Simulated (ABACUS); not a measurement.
Crystal: GaP.

```
Ga P
1.0
     0.00000    2.72525    2.72525
     2.72525    0.00000    2.72525
     2.72525    2.72525    0.00000
Ga P
1 1
Cartesian
  0.0000 0.0000 0.0000
  4.0879 4.0879 4.0879
```

Base run:

| Property | Result |
| --- | --- |
| Program | ABACUS 3.10.1 |
| Functional | MS2 |
| Potentials or basis | SG15 ONCV 1.2 PBE |
| Cutoff | 1279 eV |
| Density cutoff | 5116 eV |
| Basis | plane waves |
| k mesh | 5 × 5 × 5 |
| Occupations | fermi-dirac, width 0.05 eV |
| Spin | no spin polarisation |

Its results: band gap on the k mesh 2.13 eV, indirect (least direct gap 2.73 eV); pressure 41.5 GPa.

The run is repeated on the same cell with these changes: functional from MS2 to M06-L. What comes out?

Band gap on the k mesh 1.75 eV, indirect (least direct gap 2.05 eV); pressure -0.1 GPa.

Caveats: the potentials were made for another functional, which shifts forces and pressure; an odd mesh through Γ misses points on the zone boundary, where band edges often lie; the pressure on the cell as given is tens of GPa (some runs).

Not every run made on this cell is shown here.

Wall-clock times with 2 atoms in the input: MS2 band structure, 9.6 s on 4 MPI ranks of AMD EPYC 9R45 (Zen 5); M06-L band structure, 22 s on 4 MPI ranks of Intel Xeon Platinum 8559C (Emerald Rapids). Each time covers all that its run computed. The hosts were shared with other jobs, which can slow a run.
